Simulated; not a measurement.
## CaPHO4: Quadrupolar parameters

The cell is a Materials Project structure (computed, not necessarily an observed phase).

```
Ca H P O
1.0
     6.61754    0.00000    0.00000
     0.18885    6.88734    0.00000
     0.78124    1.68681    6.72800
Ca H P O
4 4 4 16
Direct
  0.56039 0.70034 0.27230
  0.43853 0.28959 0.73101
  0.16192 0.83731 0.66861
  0.83150 0.18647 0.33553
  0.11948 0.53050 0.54050
  0.26223 0.46569 0.04604
  0.74493 0.53990 0.94861
  0.00158 0.99110 0.02391
  0.62122 0.78924 0.71642
  0.37562 0.20637 0.27678
  0.04896 0.69409 0.20674
  0.94260 0.28894 0.78907
  0.78913 0.27520 0.65047
  0.19573 0.69095 0.36278
  0.08204 0.10550 0.83113
  0.94061 0.90585 0.16102
  0.66760 0.67366 0.93446
  0.33441 0.32849 0.05953
  0.50495 0.64593 0.63035
  0.48576 0.34710 0.37079
  0.82017 0.85824 0.59176
  0.17486 0.13631 0.39725
  0.47815 0.95811 0.74278
  0.51914 0.03833 0.24869
  0.16902 0.66972 0.01457
  0.84538 0.33510 0.98024
  0.88103 0.54325 0.28669
  0.10157 0.46592 0.69011
```

Atoms are numbered from 1 in the order listed; like atoms form one site, named after its first atom.

Computed with an electronic-structure code: DFT, r2SCAN, plane waves and PAW, scalar-relativistic, 500 eV cutoff, Γ-centred 3×3×3 k-points, Fermi–Dirac smearing 0.02 eV.

C_Q = eQV_zz/h, which is 24.18 MHz for Q = 1 b and V_zz = 10²¹ V/m²; η = (V_xx − V_yy)/V_zz.

⁴³Ca: I = 7/2, Q = -40.80 mb; ²H: I = 1, Q = 2.858 mb; 17O: I = 5/2, Q = -25.58 mb. Nuclear quadrupole moments: year-2017 set (Pyykkö).

**Question.** Give the quadrupolar parameters of the distinct sites.

**Answer.** 

| site | atoms (order as listed) | first shell | V_xx, V_yy, V_zz (10²¹ V/m²) | η | C_Q (MHz) |
| --- | --- | --- | --- | --- | --- |
| Ca1 | 1 | 6 O at 2.30–2.43 Å | 0.074, 3.18, -3.26 | 0.95 | 3.21 |
| Ca2 | 2 | 7 O at 2.27–2.65 Å | -0.80, -2.58, 3.38 | 0.53 | -3.33 |
| Ca3 | 3 | 8 O at 2.37–2.61 Å | 0.21, 1.73, -1.94 | 0.78 | 1.92 |
| Ca4 | 4 | 8 O at 2.36–2.57 Å | -0.29, -1.10, 1.38 | 0.58 | -1.37 |
| H5 | 5 | 1 O at 1.02 Å; also 1 O at 1.50 Å | -0.97, -1.14, 2.11 | 0.08 | 0.146 |
| H6 | 6 | 1 O at 1.04 Å; also 1 O at 1.50 Å | -0.69, -1.09, 1.78 | 0.22 | 0.123 |
| H7 | 7 | 1 O at 1.03 Å; also 1 O at 1.52 Å | -0.76, -1.13, 1.89 | 0.20 | 0.131 |
| H8 | 8 | 1 O at 1.04 Å; also 1 O at 1.43 Å | -0.66, -1.10, 1.76 | 0.25 | 0.121 |
| P9 | 9 | 4 O at 1.51–1.59 Å | -1.11, -2.80, 3.90 | 0.43 | – |
| P10 | 10 | 4 O at 1.51–1.59 Å | -1.19, -2.71, 3.90 | 0.39 | – |
| P11 | 11 | 4 O at 1.51–1.58 Å | -0.86, -2.56, 3.42 | 0.50 | – |
| P12 | 12 | 4 O at 1.50–1.60 Å | -1.52, -3.03, 4.55 | 0.33 | – |
| O13 | 13 | 1 P at 1.50 Å; also 2 Ca at 2.33–2.41 Å | -3.19, -4.78, 7.97 | 0.20 | -4.93 |
| O14 | 14 | 1 P at 1.53 Å; also 1 H at 1.50 Å, 2 Ca at 2.42–2.56 Å | -2.70, -4.95, 7.65 | 0.29 | -4.73 |
| O15 | 15 | 1 P at 1.53 Å; also 1 H at 1.43 Å, 2 Ca at 2.41–2.65 Å | -2.09, -5.52, 7.61 | 0.45 | -4.70 |
| O16 | 16 | 1 H at 1.04 Å, 1 P at 1.58 Å, angle 110°; also 2 Ca at 2.57–2.86 Å | -0.044, -9.56, 9.60 | 0.99 | -5.94 |
| O17 | 17 | 1 H at 1.03 Å, 1 P at 1.59 Å, angle 117°; also 1 Ca at 2.43 Å | -0.36, -10.58, 10.94 | 0.94 | -6.76 |
| O18 | 18 | 1 H at 1.04 Å, 1 P at 1.59 Å, angle 118°; also 1 Ca at 2.40 Å | -0.47, -10.54, 11.00 | 0.91 | -6.81 |
| O19 | 19 | 1 P at 1.54 Å; also 3 Ca at 2.42–2.61 Å | -3.33, -4.54, 7.87 | 0.15 | -4.87 |
| O20 | 20 | 1 P at 1.54 Å; also 3 Ca at 2.41–2.53 Å | -3.36, -4.45, 7.81 | 0.14 | -4.83 |
| O21 | 21 | 1 P at 1.51 Å; also 2 Ca at 2.37–2.51 Å | -2.88, -5.13, 8.01 | 0.28 | -4.96 |
| O22 | 22 | 1 P at 1.51 Å; also 2 Ca at 2.36–2.43 Å | -2.78, -5.21, 7.99 | 0.30 | -4.94 |
| O23 | 23 | 1 P at 1.51 Å, 2 Ca at 2.27–2.43 Å | -3.21, -4.76, 7.97 | 0.20 | -4.93 |
| O24 | 24 | 1 P at 1.51 Å; also 2 Ca at 2.30–2.53 Å | -3.39, -4.49, 7.88 | 0.14 | -4.88 |
| O25 | 25 | 1 P at 1.52 Å; also 1 H at 1.50 Å, 1 Ca at 2.41 Å | -1.59, -6.29, 7.88 | 0.60 | -4.87 |
| O26 | 26 | 1 P at 1.52 Å; also 1 H at 1.52 Å, 1 Ca at 2.43 Å | -2.04, -5.98, 8.03 | 0.49 | -4.97 |
| O27 | 27 | 1 P at 1.51 Å; also 2 Ca at 2.36–2.42 Å | -2.42, -5.37, 7.79 | 0.38 | -4.82 |
| O28 | 28 | 1 H at 1.02 Å, 1 P at 1.60 Å, angle 123°; also 2 Ca at 2.52–2.57 Å | -2.03, -8.88, 10.91 | 0.63 | -6.75 |

At O13, O14, O15, O19, O20 and O21 and others V_zz points along its bond to P (within 6°) in each case. At H5, H6, H7 and H8 V_zz points along its bond to O (within 6°) in each case. At O23 V_zz points along its shortest bond, to P (within 5°).

P has no stable isotope with a ground-state quadrupole moment in the table, so no C_Q is given.

The largest force is 0.3 eV/Å, so the atoms aren't at the calculated equilibrium and relaxing them would move these values. Where η is near 1 the sign of V_zz means little.

Timing: the run behind this (28 atoms in its input) took 2.9 min on one thread of Arm Neoverse V2. Launch command: `dft run input.yaml --threads 1 --pin off --max-ram 2560MiB --backend cpu --events-out ev --progress --plain --runs-dir out`. The host was shared, and the program was a development build.
